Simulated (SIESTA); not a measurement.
YSb:

```
Sb Y
1.0
     0.00000    3.09500    3.09500
     3.09500    0.00000    3.09500
     3.09500    3.09500    0.00000
Sb Y
1 1
Direct
  0.00000 0.00000 0.00000
  0.50000 0.50000 0.50000
```

Base run:

```yaml
Program: SIESTA 5.4.2
Functional: PBEsol
Potentials_or_basis: PseudoDojo 0.4 standard (PBEsol files)
Basis: DZP (energy shift 0.003 Ry; two zetas on semicore shells)
Grid_cutoff: 800 Ry
Energy_shift: 0.003 Ry
k_mesh: 8 × 8 × 8
Occupations: fermi-dirac, width 0.05 eV
Spin: no spin polarisation
```

Its results: band gap on the k mesh none (metal or under the smearing width); pressure -2.1 GPa.

The run is repeated on the same cell with these changes: functional from PBEsol to LDA; potentials or basis from PseudoDojo 0.4 standard (PBEsol files) to PseudoDojo 0.4 standard (LDA files). What comes out?

Band gap on the k mesh none (metal or under the smearing width); pressure -3.8 GPa.

Caveats: the basis of atomic orbitals isn't converged, which shifts pressures, moduli and gaps.

Not every run made on this cell is shown here.

Wall-clock times with 2 atoms in the input: LDA band structure, 67 s on one thread of Arm Neoverse V1; PBEsol single point, 70 s on one thread of Intel Xeon Platinum 8488C (Sapphire Rapids). Launch command of the longer: `siesta YSb.fdf > YSb.out 2>&1`. This isn't a like-for-like benchmark. The hosts were shared with other jobs.
